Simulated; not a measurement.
# ErSi2 (P6/mmm): equation of state

Aim: energy against volume of ErSi2 in PBEsol, for its equilibrium volume and stiffness.

Program: an electronic-structure code. These are calculated values, not measurements. Logs are shortened: lines on timing, memory, paths and dates and some standing lists are left out, and cuts for length are marked.

### Step 1. Starting point

The structure is hexagonal, space group P6/mmm (No. 191). Conventional cell: a = 4.070 Å, b = 4.070 Å, c = 3.862 Å, α = 90.00°, β = 90.00°, γ = 120.00°. Er (site symmetry 6/mmm) is surrounded by 12 Si at 3.04 Å. Si (site symmetry -6m2) has 3 Si at 2.35 Å as nearest neighbours.

The cell comes from a database or a generator and needn't be the stable form of this composition.

### Step 2. Single point, PBEsol, collinear spin, ferromagnetic start, 17.36 Å³/atom (volume scaled by 0.94)

File input.yaml:

```yaml
crystal:
  lattice:
    - [3.9869846271, 0.0, 0.0]
    - [-1.9934923136, 3.4528299716, 0.0]
    - [0.0, 0.0, 3.7826980117]
  atoms:
    - { symbol: Er, position: [0.0, 0.0, 0.0], spin: 3.0 }
    - { symbol: Si, position: [0.3333333333, 0.6666666667, 0.5] }
    - { symbol: Si, position: [0.6666666667, 0.3333333333, 0.5] }
hamiltonian:
  xc: pbesol
  pseudopotentials: { kind: paw }
magnetization:
  spin_polarized: true
kpoints:
  mp_grid: { grid: [8, 8, 7] }
scf:
  occupations: { method: fermi_dirac, width: 0.05 }
output:
  forces: true
  stress: true
  eigenvalues: true
```

Potentials or basis: built-in PAW.

Run with:

```bash
$ dft run input.yaml --threads 2 --pin off --max-ram 5632MiB --backend cpu --events-out ev --progress --plain --runs-dir out
```

Standard output:

```text
Warning: where this run starts from atoms, the 4f shell of Er (site 0, from 0) starts with a moment of 2.52 μB, by Hund's first rule and in the place of the 3.00 μB that the deck gives it, the electrons of either spin spread evenly over its orbitals. The first iterations hold it so, then one of them chooses the order of the orbitals in the run's own bands; that SCF has its whole band count from the start. To start from spheres of the given moment, with no order chosen, type scf.initial_density.shell_occupations: []
Warning: RAYON_NUM_THREADS=2 ignored (pool sized by the plan → 2); use --threads N
Engine: dft, aarch64-unknown-linux-gnu
Pseudopotentials: kind: paw
Pseudopotential: Er, paw, valence charge 22, recommended cutoff 420 eV (normal), Er.paw
Pseudopotential: Si, paw, valence charge 4, recommended cutoff 420 eV (normal), Si.paw
Functional definition: PBEsol
  exchange = pbesol_x
  correlation = pbesol_c
Crystal: 3 atoms, lattice volume = 52.074 Å³
Basis set: ecut = 420 eV, 1021 PW (Γ), exchange–correlation on 54×54×54 points (8 copies of the dense FFT grid, shifted against one another)
Bands: 21, of which v1, the nominal top of the filled ones, is band 15 counted from 1 (14 counted from 0)
Symmetry: 24 space group operations
Space group: P6/mmm (ITA 191), of the structure as read, at distance tolerance 3.7e-5 Å
Magnetic group: BNS 191.233 (UNI 1463), of the structure as read, at distance tolerance 3.7e-5 Å
k-points: 40 of 448
Non-local potential: Er, projectors of the file, l = 0: 3, l = 1: 2, l = 2: 2, l = 3: 3
Non-local potential: Si, projectors of the file, l = 0: 2, l = 1: 2, l = 2: 2
PAW form: soft (Blöchl's): semilocal exchange-correlation on the pseudo side does not see the compensation charge
PAW frozen core: Er, regenerated for the run's functional, and the local potential with it (the file was generated under x = pbe(κ = 0.804, μ = 0.2195149727645171), c = pbe(β = 0.06672455060314922))
PAW frozen core: Si, regenerated for the run's functional, and the local potential with it (the file was generated under x = pbe(κ = 0.804, μ = 0.2195149727645171), c = pbe(β = 0.06672455060314922))
PAW one-centre angular grid: Er, 590 points (default); XC on 64 Gauss nodes
PAW one-centre angular grid: Si, 110 points (default); XC on 64 Gauss nodes
Initial density: superposition of atomic densities (chi_scale 0.1, normalization cell, long waves kept (reshape's long-wave potential 0.00 eV rms))
Initial wavefunctions: pseudopotential atomic-orbital guess
Functional: x = pbesol(κ = 0.804, μ = 0.12345679012345678), c = pbesol(β = 0.046)
iter 1 solved again at ethr=2.49e-3 eV; its pass at ethr=3.10e-3 eV (dr2=7.46e-1 eV) is discarded
SCF iter   1: F=—  HF=-13218.150558 eV  |F-HF|=—  |Δ(HF+E_count)|=         —  Δρ=1.99e-2 (↑1.99e-2 ↓1.44e-2)  dr2=2.88e-1  dr2_m=1.76e-2  M=2.151 μB ∫|m|=2.568 μB  β_m=0.30  ethr=2.49e-3  ⟨swp⟩=1.0  Hψ=11129  notcnv=0
preconditioner: auto → Kerker (q_TF=auto, 2.489 Å⁻¹)  [metal: Δε(μ)=0.001 eV  Ē_g=9.821 eV  σ=0.050 eV  W_gap=0.01  n_scr=20 (ndim 8)  ℏωp=27.2 eV  f_vac=0.000  D(μ)=19.42/eV (n_scr^D=488)]
spin=Collinear: Kerker preconditioning applied to the charge; magnetization (m = ρ↑ − ρ↓) channel mixes plain (no charge-response kernel on spin).
SCF iter   2: F=—  HF=-13218.096688 eV  |F-HF|=—  |Δ(HF+E_count)|=   5.39e-2  Δρ=1.34e-2 (↑1.34e-2 ↓1.06e-2)  dr2=1.58e-1  dr2_m=9.62e-3  M=2.132 μB ∫|m|=2.574 μB  β_m=0.57  ethr=9.59e-4  ⟨swp⟩=2.8  Hψ=2657  notcnv=0
SCF iter   3: F=—  HF=-13218.182619 eV  |F-HF|=—  |Δ(HF+E_count)|=   8.59e-2  Δρ=7.11e-3 (↑6.92e-3 ↓7.11e-3)  dr2=6.09e-2  dr2_m=3.35e-4  M=2.105 μB ∫|m|=2.614 μB  β_m=0.48  ethr=5.25e-4  ⟨swp⟩=3.3  Hψ=3839  notcnv=0  defer=16
SCF iter   4: F=—  HF=-13218.050123 eV  |F-HF|=—  |Δ(HF+E_count)|=   1.32e-1  Δρ=1.45e-3 (↑1.45e-3 ↓1.23e-3)  dr2=1.23e-3  dr2_m=3.79e-4  M=2.093 μB ∫|m|=2.617 μB  β_m=0.74  ethr=2.03e-4  ⟨swp⟩=2.9  Hψ=3439  notcnv=0  defer=16
SCF iter   5: F=—  HF=-13218.048423 eV  |F-HF|=—  |Δ(HF+E_count)|=         —  Δρ=1.48e-2 (↑1.02e-3 ↓1.48e-2)  dr2=1.43e-2  dr2_m=2.67e-2  M=2.125 μB ∫|m|=2.648 μB  β_m=0.74  ethr=4.11e-6  ⟨swp⟩=2.4  Hψ=3250  notcnv=0  defer=15
Mixer restart at iter 5: flushing history
[... 28 lines left out ...]
Mixer restart at iter 7: flushing history
SCF iter   8: F=—  HF=-13218.342252 eV  |F-HF|=—  |Δ(HF+E_count)|=   7.66e-2  Δρ=9.77e-3 (↑8.87e-3 ↓9.77e-3)  dr2=1.39e-1  dr2_m=2.84e-4  M=2.205 μB ∫|m|=2.692 μB  β_m=0.48  ethr=4.34e-6  ⟨swp⟩=6.0  Hψ=23936  notcnv=0  defer=46  recentre
SCF iter   9: F=—  HF=-13218.233237 eV  |F-HF|=—  |Δ(HF+E_count)|=   1.09e-1  Δρ=1.48e-3 (↑8.23e-4 ↓1.48e-3)  dr2=1.24e-3  dr2_m=1.04e-4  M=2.202 μB ∫|m|=2.671 μB  β_m=0.76  ethr=4.34e-6  ⟨swp⟩=5.5  Hψ=22218  notcnv=0  defer=46
SCF iter  10: F=—  HF=-13218.235199 eV  |F-HF|=—  |Δ(HF+E_count)|=   1.96e-3  Δρ=7.86e-4 (↑1.26e-4 ↓7.86e-4)  dr2=2.78e-4  dr2_m=9.13e-5  M=2.199 μB ∫|m|=2.663 μB  β_m=0.88  ethr=4.13e-6  ⟨swp⟩=2.0  Hψ=11687  notcnv=0  defer=46
SCF iter  11: F=—  HF=-13218.235583 eV  |F-HF|=—  |Δ(HF+E_count)|=   3.84e-4  Δρ=3.99e-4 (↑1.55e-4 ↓3.99e-4)  dr2=1.60e-4  dr2_m=8.13e-6  M=2.194 μB ∫|m|=2.658 μB  β_m=0.94  ethr=9.28e-7  ⟨swp⟩=2.0  Hψ=9298  notcnv=0  defer=46
SCF iter  12: F=—  HF=-13218.235667 eV  |F-HF|=—  |Δ(HF+E_count)|=   8.34e-5  Δρ=9.93e-5 (↑3.96e-5 ↓9.93e-5)  dr2=2.04e-6  dr2_m=1.37e-6  M=2.191 μB ∫|m|=2.656 μB  β_m=0.97  ethr=5.34e-7  ⟨swp⟩=2.0  Hψ=9548  notcnv=0  defer=46
SCF iter  13: F=—  HF=-13218.235710 eV  |F-HF|=—  |Δ(HF+E_count)|=   4.32e-5  Δρ=1.22e-4 (↑2.32e-5 ↓1.22e-4)  dr2=9.61e-6  dr2_m=1.44e-6  M=2.192 μB ∫|m|=2.656 μB  β_m=0.97  ethr=6.80e-9  ⟨swp⟩=3.4  Hψ=13131  notcnv=0  defer=46
SCF iter  14: F=—  HF=-13218.235784 eV  |F-HF|=—  |Δ(HF+E_count)|=   7.45e-5  Δρ=6.93e-5 (↑3.49e-5 ↓6.93e-5)  dr2=1.66e-6  dr2_m=4.45e-7  M=2.192 μB ∫|m|=2.657 μB  β_m=0.98  ethr=6.80e-9  ⟨swp⟩=3.4  Hψ=13058  notcnv=0  defer=46
SCF iter  15: F=—  HF=-13218.235805 eV  |F-HF|=—  |Δ(HF+E_count)|=   2.05e-5  Δρ=6.51e-5 (↑8.98e-6 ↓6.51e-5)  dr2=1.02e-6  dr2_m=4.33e-7  M=2.192 μB ∫|m|=2.657 μB  β_m=0.66  ethr=5.53e-9  ⟨swp⟩=2.0  Hψ=9266  notcnv=0  defer=46
SCF iter  16: F=—  HF=-13218.235838 eV  |F-HF|=—  |Δ(HF+E_count)|=   3.37e-5  Δρ=5.06e-5 (↑7.82e-6 ↓5.06e-5)  dr2=3.75e-7  dr2_m=3.06e-7  M=2.192 μB ∫|m|=2.658 μB  β_m=0.28  ethr=3.39e-9  ⟨swp⟩=2.7  Hψ=10340  notcnv=0  defer=46
SCF iter  17: F=—  HF=-13218.235866 eV  |F-HF|=—  |Δ(HF+E_count)|=   2.76e-5  Δρ=3.45e-5 (↑1.67e-5 ↓3.45e-5)  dr2=7.24e-7  dr2_m=1.05e-7  M=2.192 μB ∫|m|=2.658 μB  β_m=0.84  ethr=1.25e-9  ⟨swp⟩=3.1  Hψ=11218  notcnv=0  defer=46
SCF iter  18: F=—  HF=-13218.235892 eV  |F-HF|=—  |Δ(HF+E_count)|=   2.64e-5  Δρ=4.75e-5 (↑1.18e-5 ↓4.75e-5)  dr2=2.06e-7  dr2_m=3.17e-7  M=2.192 μB ∫|m|=2.659 μB  β_m=0.97  ethr=1.25e-9  ⟨swp⟩=3.4  Hψ=14003  notcnv=0  defer=46
SCF iter  19: F=—  HF=-13218.235894 eV  |F-HF|=—  |Δ(HF+E_count)|=   1.71e-6  Δρ=2.31e-5 (↑8.36e-6 ↓2.31e-5)  dr2=1.89e-7  dr2_m=5.26e-8  M=2.192 μB ∫|m|=2.659 μB  β_m=0.99  ethr=6.88e-10  ⟨swp⟩=2.2  Hψ=9767  notcnv=0  defer=46
SCF iter  20: F=—  HF=-13218.235895 eV  |F-HF|=—  |Δ(HF+E_count)|=   5.83e-7  Δρ=5.49e-6 (↑3.05e-6 ↓5.49e-6)  dr2=6.22e-9  dr2_m=5.48e-9  M=2.192 μB ∫|m|=2.659 μB  β_m=0.99  ethr=6.31e-10  ⟨swp⟩=2.0  Hψ=9388  notcnv=0  defer=46
SCF iter  21: F=—  HF=-13218.235895 eV  |F-HF|=—  |Δ(HF+E_count)|=   2.29e-8  Δρ=2.39e-6 (↑1.39e-6 ↓2.39e-6)  dr2=3.57e-9  dr2_m=5.61e-10  M=2.192 μB ∫|m|=2.659 μB  β_m=0.95  ethr=2.07e-11  ⟨swp⟩=2.4  Hψ=10278  notcnv=0  defer=46
SCF iter  22: F=-13218.235895 eV  HF=-13218.235895 eV  |F-HF|=6.08e-9  |Δ(HF+E_count)|=   2.23e-9  Δρ=3.61e-6 (↑3.76e-7 ↓3.61e-6)  dr2=5.63e-9  dr2_m=1.65e-9  M=2.192 μB ∫|m|=2.659 μB  ethr=1.19e-11  ⟨swp⟩=3.5  Hψ=21314  notcnv=0
SCF 2 converged in 22 iterations: F = -13218.235895 eV  dr2 = 5.63e-9
SCF converged after 22 iterations
Magnetization: 2.1919 μB (16.0959 up, 13.9041 down)
Absolute magnetization: 2.6542 μB (∫|ρ↑−ρ↓|, with the PAW one-centre terms)
Spin contamination: 0.1826 ħ² per cell (⟨S²⟩ above its minimum at these occupations)
Per-site moments (μB) at R_I (Å): [(2.4135518533249063, 1.2289373462067572), (-0.03574976475713169, 0.9495282421854111), (-0.035749764757131715, 0.9495282421854111)]
Free energy (F): -13218.235895 eV
Harris-Foulkes:  -13218.235895 eV  (|F-HF|=6.08e-9)
Internal energy: -13218.190188 eV  (E = F + TS)
E sigma→0 (E₀):  -13218.213041 eV
Entropy (-TS):   -0.045707 eV (-15.236 meV/atom)
Fermi energy:    13.424838 eV
--- Per-component energies (eV) ---
  E_band       = 96.429378
  E_kinetic    = 470.417239
  E_local      = -4858.234159  (includes V_loc(G=0)·N_el)
  E_nonlocal   = 722.036115
  E_hartree    = 2113.542832
  E_xc         = -308.788190
  E_vxc        = -328.602088  (∫ρ·V_xc dr)
  E_paw        = -8011.772823  (= ΣΔE_a)
  E_vpaw       = -136.279976  (= ΣTr[D̂ρ^β])
  E_aug_tail   = 0.000011  (compensation charges beyond the density's cutoff)
  E_ewald      = -3346.423042
  E_core_change = 1.031830  (= ΣΔE_core)
  E_smearing   = -0.045707  (= −TS)
  E_closure    = 0.000000  (closes the sum)
  Σ components = -13218.235895   (vs F -13218.235895, Δ=0.00e0)
--- Forces (eV/Å), atoms counted from 1 ---
  atom   1  Er     0.00000000     0.00000000     0.00000000
  atom   2  Si    -0.01512529    -0.00873259     0.00000000
  atom   3  Si     0.01512529     0.00873259     0.00000000
  max |Σ_I F_I| component: 0.00e0 eV/Å
--- Stress (GPa, compression-positive) ---
        2.512090      -0.238560       0.033756
       -0.238560       2.787555      -0.058468
        0.033761      -0.058476       3.414598
  P = ⅓ Tr σ = 2.9047 GPa (29.047 kbar)
--- Band table (eV; the first three rows and the last of 258) ---
  k-point 0 ↑: bands = ["-35.6343", "-9.7672", "-9.6899", "-9.6787", "0.9092", "9.9096", "9.9101", "10.5389", "10.6328", "10.9462", "11.3655", "11.4208", "11.4308", "11.5727", "12.0699", "12.2679", "12.9321", "14.9120", "14.9215", "17.1651", "17.1706"]
  k-point 1 ↑: bands = ["-35.6330", "-9.8150", "-9.6907", "-9.6738", "1.1229", "9.9464", "10.0010", "10.0073", "10.6720", "10.8873", "11.0041", "11.4360", "11.4410", "11.4777", "11.5781", "13.0523", "13.8438", "14.0991", "14.1078", "17.4597", "17.4631"]
  k-point 2 ↑: bands = ["-35.6301", "-9.9284", "-9.6832", "-9.6626", "1.6678", "8.3619", "10.1924", "10.2158", "10.7625", "10.7877", "11.1797", "11.4787", "11.4846", "11.6096", "11.6352", "13.0805", "13.0885", "13.4086", "15.6496", "15.8308", "15.8360"]
  k-point 128 ↓: bands = ["-34.5920", "-9.2607", "-9.1551", "-9.0072", "3.3426", "5.5942", "8.7756", "10.1181", "10.3400", "12.5969", "12.8425", "12.8548", "12.9516", "13.0642", "13.5612", "13.5757", "14.0475", "17.6839", "17.7465", "18.5428", "19.0413"]
```

It took 45 s on 2 threads of Arm Neoverse V1, shared host; peak memory 0.44 GiB.

What came out:

```yaml
Free_energy: -13218.2359 eV
Pressure: 2.9 GPa
Band_gap_on_the_k_mesh: none (metal or under the smearing width)
Net_moment: 2.19 μB per cell
Absolute_moment: 2.65 μB per cell
Site_moments: Er +2.41; Si -0.04 μB
```

Caveat: the magnetic or orbital state may not be the lowest; spin-orbit coupling is left out, which moves the levels of the heavy elements; without U or exact exchange the f levels are misplaced, which can close gaps and shift moments and volumes; the PAW data sets come from PBE, with cores solved anew for the run's functional, which leaves a small shift of forces and pressure.

(Continued in part 2 of 2.)
